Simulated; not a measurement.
# Spin spirals in NaMnSe2 (P3m1)

```
CELL_PARAMETERS angstrom
4.02576 0.00000 0.00000
-2.01288 3.48641 0.00000
0.00000 0.00000 7.23414
ATOMIC_POSITIONS crystal
Na 0.00000 0.00000 0.77288
Mn 0.33333 0.66667 0.33438
Se 0.33333 0.66667 0.01712
Se 0.66667 0.33333 0.47652
```

The geometry is a structure from the Materials Project, held fixed and not relaxed.

Settings: PBE, 9×9×4 k mesh, Fermi–Dirac smearing of 0.05 eV. PAW means the program on its default frozen-core files. Site moments are integrated in spheres about the atoms. Start moments (μB): Mn2 3.7, Se3 -0.2.

Flat spirals without spin–orbit coupling: moments start in the xy plane and turn about z by q·R from cell to cell, and their directions inside a cell are free. q runs from Γ to K = (0.333, 0.333, 0.000) in reciprocal cell vectors. Energies count from each method's run at q = 0. Each q is a vector of the k mesh, and the mesh is shifted by q/2 where needed, so that both spin components are sampled on the same points as at q = 0. In the program a GGA is taken by the program's default for non-collinear spins.

| fraction of Γ–K | q (1/Å) | ΔF PAW (meV/cell) | largest moment, PAW (μB) |
| --- | --- | --- | --- |
| 0.000 | 0.000 | 0.0 | 3.65 |
| 0.333 | 0.347 | ? | 3.62 |
| 0.667 | 0.694 | +48.6 | 3.58 |
| 1.000 | 1.040 | ? | 3.58 |

Q: Fill in "ΔF PAW (meV/cell)" for the row "0.333".

A: +14.0.

Q: Give the missing entry: row "1.000", column "ΔF PAW (meV/cell)".

A: +72.1.

q = 0 is the lowest point of the line, so the state at q = 0 is stable against these spirals.

The runs typed with the search for lower states off end where their start leads. The magnetic state is the one that this cell and start allow. It needn't be the compound's measured order, which may need a larger cell or be absent.

Time and hardware: 4 timed runs behind this (inputs of 4 atoms) took 77 s to 7.7 min of wall time each, on 2 threads of Arm Neoverse V1. Launch command: `dft run input.yaml --threads 2 --pin off --max-ram 6144MiB --backend cpu --events-out ev --progress --plain --runs-dir out`. The hosts were shared with other jobs. The program was a development build.
